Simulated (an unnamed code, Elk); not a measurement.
## unnamed-code LAPW against Elk on Hf

```
Hf
1.0
    -1.80500    1.80500    1.80500
     1.80500   -1.80500    1.80500
     1.80500    1.80500   -1.80500
Hf
1
Direct
  0.00000 0.00000 0.00000
```

The cell comes from COD entry 1522789, which wasn't checked; take it as a given geometry.

Spin–orbit coupling is left out, though it moves levels of the heavy atoms by tenths of an eV or more.

Methods: DFT, PBE, all-electron LAPW, scalar-relativistic (unnamed code); DFT, PBE, all-electron APW+lo, Dirac cores, scalar-relativistic bands (Elk 11.2.3 with local patches).

For LAPW: a Γ-centred 16×16×16 k mesh, Fermi–Dirac smearing of 0.08 eV, basis error target 1 meV/atom, no spin polarisation. Elk uses a Γ-centred 11×11×11 k mesh, Fermi–Dirac smearing of 0.0544 eV, R·Kmax = 8 on the mean sphere radius, lmax = 10.

Levels are in eV from the Fermi level of each run, named by the unnamed code's filling and matched by band index.

```tsv
quantity	unnamed code	Elk	difference
third level below zero at P (0.250, 0.250, 0.250)	-0.638	-0.641	-0.003
lowest empty level at P (0.250, 0.250, 0.250)	5.018	5.051	+0.033
third level below zero at N (0.000, 0.000, 0.500)	-11.590	-11.598	-0.008
highest filled level at N (0.000, 0.000, 0.500)	-0.421	-0.421	0.000
lowest empty level at N (0.000, 0.000, 0.500)	0.881	0.880	-0.002
third level below zero at H (0.500, -0.500, 0.500)	-11.592	-11.600	-0.008
highest filled level at H (0.500, -0.500, 0.500)	-2.371	-2.375	-0.004
lowest empty level at H (0.500, -0.500, 0.500)	6.402	6.468	+0.066
```

Q: How closely do the listed levels (all under 8 eV) agree, and where least?

A: On average within 16 meV; the largest difference is 66 meV, for the lowest empty level at H (0.500, -0.500, 0.500). Mesh, smearing or basis can differ between the runs, so the differences give a measure of numerical error and don't rank the programs.

Wall-clock times: unnamed code, 19 s on one thread (processor not recorded). The times give a sense of scale. Some hosts were shared, so the times are rough. The unnamed code was a development build.
